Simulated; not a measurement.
Runs of the program on KMgF3. It takes space group Pm-3m (No. 221, cubic). The conventional cell has a = 3.986 Å, b = 3.986 Å, c = 3.986 Å, α = 90.00°, β = 90.00°, γ = 90.00°. K (site symmetry m-3m) has 12 F at 2.82 Å as nearest neighbours. Mg (site symmetry m-3m) has 6 F at 1.99 Å as nearest neighbours. F (site symmetry 4/mmm) is surrounded by 2 Mg at 1.99 Å.

```tsv
level	cutoff (eV)	gap on the mesh (eV)	pressure (GPa)
PBE	334	7.36	3.8
r2SCAN	334	(c)	(b)
PBEsol	333	7.17	0.3
LDA	333	7.00	(a)
```

Alike in all rows: task band structure; potentials or basis all-electron LAPW, scalar-relativistic; no spin polarisation; cell as given; k mesh 7 × 7 × 7; smearing fermi-dirac 0.05 eV; basis error allowed 0.002 eV/atom.

Task: Fill in the values left out.

Result: (a) -4.4; (b) -0.4; (c) 8.30.

A k mesh can miss the band edges.

Time and hardware: 4 timed runs behind this (inputs of 5 atoms) needed 8.1 to 16 s of wall time each, on 4 threads of Intel Xeon Platinum 8259CL (Skylake/Cascade Lake). The hosts were shared, and the program was a development build.
